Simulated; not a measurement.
Crystal: Hf.

```
Hf
1.0
    -1.80500    1.80500    1.80500
     1.80500   -1.80500    1.80500
     1.80500    1.80500   -1.80500
Hf
1
Direct
  0.00000 0.00000 0.00000
```

This isn't the form of Hf at room conditions, which is hcp.

Base run:

* Program: an electronic-structure code
* Functional: LDA
* Potentials or basis: all-electron LAPW, scalar-relativistic
* Cutoff: 214 eV
* Density cutoff: 854 eV
* Basis error allowed: 0.001 eV/atom
* k mesh: 10 × 10 × 10
* Occupations: fermi-dirac, width 0.05 eV
* Spin: no spin polarisation

Its results: pressure -12.6 GPa.

Question: After a change of settings the same cell gave: pressure -9.0 GPa. Which change was it?
A. functional from LDA to PBEsol; potentials or basis from all-electron LAPW, scalar-relativistic to all-electron LAPW, non-relativistic
B. functional from LDA to r2SCAN
C. functional from LDA to PBEsol

Answer: C.

PBEsol binds less tightly than LDA, so the same cell stands under more pressure.

Not every run made on this cell is shown here.

Wall-clock times: PBEsol band structure (5 runs), 3.2 to 6 s each; PBEsol single point, 4.3 s; LDA band structure, 6 s; r2SCAN single point, 6.9 s. They ran on one thread of various Arm Neoverse and Intel Xeon processors. This isn't a like-for-like benchmark. The hosts were shared, and the program was a development build.
